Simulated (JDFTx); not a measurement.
SrB6:

```
Sr B
1.0
     4.19000    0.00000    0.00000
     0.00000    4.19000    0.00000
     0.00000    0.00000    4.19000
Sr B
1 6
Direct
  0.00000 0.00000 0.00000
  0.50000 0.79300 0.50000
  0.50000 0.20700 0.50000
  0.79300 0.50000 0.50000
  0.20700 0.50000 0.50000
  0.50000 0.50000 0.79300
  0.50000 0.50000 0.20700
```

Base run:

```yaml
Program: JDFTx 1.7.0 (patched build)
Functional: PBEsol
Potentials_or_basis: PseudoDojo-SR-PBEsol-0.4.1-standard with smoothed tails
Cutoff: 1034 eV
Density_cutoff: 8272 eV
k_mesh: 6 × 6 × 6
Occupations: fermi-dirac, width 0.05 eV
Spin: no spin polarisation
```

Its results: band gap on the k mesh 0.09 eV, direct; pressure -0.2 GPa; largest force 0.989 eV/Å.

The run is repeated on the same cell with these changes: functional from PBEsol to PBE; potentials or basis from PseudoDojo-SR-PBEsol-0.4.1-standard with smoothed tails to PseudoDojo-SR-PBE-0.5-standard with smoothed tails. What comes out?

Band gap on the k mesh 0.18 eV, direct; pressure 1.9 GPa; largest force 0.950 eV/Å.

Caveats: the empty levels aren't tightly converged.

A k mesh can miss the band edges.

Wall times with 7 atoms in the input: PBEsol single point, 3.6 min; PBE single point, 4 min. They ran on one thread of Arm Neoverse V1. Launch command: `jdftx -c 1 -i SrB6.in -o SrB6.out`. Each time covers all that its run computed. The hosts were shared, so the times are rough.
